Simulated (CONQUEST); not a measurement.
BP under changes of volume

One of the cells (11.643 Å³/atom); the others are scaled copies at fixed shape and fractional positions:

```
P B
1.0
     3.18832    0.00000    0.00000
     0.00000    5.29007    0.00000
     0.00000    0.00000    5.52232
P B
4 4
Cartesian
  0.0000 1.9816 3.6815
  1.5942 1.9816 0.9204
  0.0000 4.6267 1.8408
  1.5942 4.6267 4.6019
  0.0000 0.0022 3.6815
  1.5942 0.0022 0.9204
  0.0000 2.6472 1.8408
  1.5942 2.6472 4.6019
```

Measurements of this composition are mostly on another form, of space group No. 216.

| Property | Result |
| --- | --- |
| Program | CONQUEST 1.3 |
| Functional | PBEsol |
| Potentials or basis | PseudoDojo NC PBEsol, DZP, grid of 32 × 60 × 60 points |
| k mesh | 8 × 5 × 5 |
| Occupations | fermi-dirac, width 0.05 eV |
| Spin | no spin polarisation |

| volume (Å³/atom) | energy over the lowest point (meV/atom) | pressure (GPa) | gap on the mesh (eV) | largest force (eV/Å) |
| --- | --- | --- | --- | --- |
| 10.944 | 29.42 | 12.8 | 0.64 | 0.053 |
| 11.177 | ? | ? | ? | ? |
| 11.410 | 4.27 | 4.7 | 0.82 | 0.025 |
| 11.643 | 0.00 | 1.3 | 0.90 | 0.011 |
| 11.876 | 0.54 | -1.9 | 0.98 | 0.003 |
| 12.108 | 5.49 | -4.8 | 1.06 | 0.013 |
| 12.341 | 14.53 | -7.5 | 1.14 | 0.024 |

Q: What does the run at 11.177 Å³/atom give?

A: Energy over the lowest point 13.87 meV/atom; pressure 8.6 GPa; gap on the mesh 0.73 eV; largest force 0.039 eV/Å.

Worked out: A Birch-Murnaghan fit of order 3 (a polynomial in V^(-2/3)) to the other rows has its minimum at 11.73 Å³/atom with B0 = V·E''(V) = 162 GPa and B' = 3.6 at fixed shape and positions, which overstates the stiffness. It gives 13.92 meV/atom at 11.177 Å³/atom, against the run's 13.87, and -dE/dV = 8.6 GPa, against 8.6. A straight line through the other rows of the gap, of slope 4.14 eV per unit of ln V, gives 0.73 eV, against the run's 0.73.

Energies are extrapolated to zero smearing.

Caveats: an odd mesh through Γ misses points on the zone boundary, where band edges often lie; the basis of atomic orbitals isn't converged, which shifts pressures, moduli and gaps.

Time and hardware: 7 timed runs behind this (PBEsol equation of state) took 2.1 to 2.3 min of wall time each (median 2.2 min), on one thread of Intel Xeon Platinum 8259CL (Skylake/Cascade Lake). Launch command: `OMP_NUM_THREADS=1 Conquest`. The hosts were shared, so the times are rough.
